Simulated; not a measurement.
A run of the program:

File input.yaml:

```yaml
crystal:
  lattice:
    - [3.169, 0.0, 0.0]
    - [-1.5845, 2.7444345046, 0.0]
    - [0.0, 0.0, 12.324]
  atoms:
    - { symbol: Mo, position: [0.6666666667, 0.3333333333, 0.75] }
    - { symbol: Mo, position: [0.3333333333, 0.6666666667, 0.25] }
    - { symbol: S, position: [0.6666666667, 0.3333333333, 0.377] }
    - { symbol: S, position: [0.3333333333, 0.6666666667, 0.877] }
    - { symbol: S, position: [0.6666666667, 0.3333333333, 0.123] }
    - { symbol: S, position: [0.3333333333, 0.6666666667, 0.623] }
kpoints:
  mp_grid: { grid: [10, 10, 3] }
  band_path:
    path:
      - [0.0, 0.0, 0.0]
      - [0.5, 0.0, 0.0]
      - [0.3333333333, 0.3333333333, 0.0]
      - [0.0, 0.0, 0.0]
      - [0.0, 0.0, 0.5]
      - [0.5, 0.0, 0.5]
      - [0.3333333333, 0.3333333333, 0.5]
      - [0.0, 0.0, 0.5]
    npoints: 6
scf:
  occupations: { method: fermi_dirac, width: 0.05 }
hamiltonian:
  xc: r2scan
  pseudopotentials: { kind: all_electron, lapw: { basis_error: 0.002 } }
output:
  forces: true
  stress: true
  eigenvalues: true
```

Potentials or basis: all-electron LAPW, scalar-relativistic.

Command:

```sh
$ dft run input.yaml --threads 4 --pin off --max-ram 12288MiB --backend cpu --events-out ev --progress --plain --runs-dir out
```

Hardware: 4 threads of Intel(R) Xeon(R) Platinum 8259CL CPU @ 2.50GHz (Skylake/Cascade Lake), on a shared host.

Problem. How long does it take, and how much memory?

Solution. It took 24 s on 4 threads of Intel(R) Xeon(R) Platinum 8259CL CPU @ 2.50GHz (Skylake/Cascade Lake) (shared host), peak memory 0.81 GiB. Counts: scf iterations 10, plane waves 877, k points 28, bands 70.
